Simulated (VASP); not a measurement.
**MgO2: single point with PBE**

MgO2:

```
Mg O
1.0
     4.89494    0.00000    0.00000
     0.00000    4.89494    0.00000
     0.00000    0.00000    4.89494
Mg O
4 8
Direct
  0.00000 0.50000 0.50000
  0.50000 0.50000 0.00000
  0.50000 0.00000 0.50000
  0.00000 0.00000 0.00000
  0.41149 0.08851 0.91149
  0.08851 0.91149 0.41149
  0.91149 0.41149 0.08851
  0.58851 0.58851 0.58851
  0.41149 0.41149 0.41149
  0.08851 0.58851 0.91149
  0.91149 0.08851 0.58851
  0.58851 0.91149 0.08851
```

The cell is a database's computed one.

```json
{"Program": "VASP 6.6.1", "Task": "single point", "Functional": "PBE", "Potentials or basis": "VASP PAW PBE potentials, release 64 (Mg, O)", "Cutoff": "520 eV", "k mesh": "6 × 6 × 6", "Occupations": "gaussian, width 0.02 eV", "Spin": "no spin polarisation", "Dipole correction": "no", "Further INCAR settings": "ALGO = Fast; EDIFF = 1e-06; NBANDS = 40"}
```

```yaml
Pressure: -0.3 GPa
Largest_force: 0.164 eV/Å
Band_gap_on_the_k_mesh: 3.85 eV, indirect (least direct gap 3.95 eV)
```

Forces in eV/Å, atoms in the order of the input:
```
Mg   0.000  0.000  0.000
Mg   0.000  0.000  0.000
Mg   0.000  0.000  0.000
Mg   0.000  0.000  0.000
O   -0.094  0.094 -0.094
O    0.094 -0.094 -0.094
O   -0.094 -0.094  0.094
O    0.094  0.094  0.094
O   -0.094 -0.094 -0.094
O    0.094  0.094 -0.094
O   -0.094  0.094  0.094
O    0.094 -0.094  0.094
```

Levels at points of the mesh, in eV from the valence-band top:
| k point | band 24 | band 25 | band 26 | band 27 | band 28 | band 29 | band 30 | band 31 | band 32 | band 33 |
| --- | --- | --- | --- | --- | --- | --- | --- | --- | --- | --- |
| (0.00, 0.00, 0.00) | -0.46 | -0.46 | -0.46 | 0.00 | 0.00 | 4.47 | 4.47 | 4.47 | 4.53 | 6.13 |
| (0.50, 0.00, 0.00) | -0.84 | -0.68 | -0.68 | -0.12 | -0.12 | 3.90 | 3.90 | 4.37 | 4.37 | 8.43 |
| (0.50, 0.50, 0.00) | -0.65 | -0.48 | -0.48 | -0.48 | -0.48 | 4.13 | 4.13 | 4.13 | 4.13 | 9.24 |
| (0.50, 0.50, 0.50) | -0.71 | -0.54 | -0.54 | -0.54 | -0.54 | 4.43 | 4.43 | 4.43 | 4.43 | 9.18 |

It took 2.3 min on 1 thread of Intel(R) Xeon(R) Platinum 8259CL CPU @ 2.50GHz (Skylake/Cascade Lake), with other jobs on the host, peak memory 0.25 GiB.

A k mesh can miss the band edges. As with any semilocal functional, this PBE gap is likely too small.
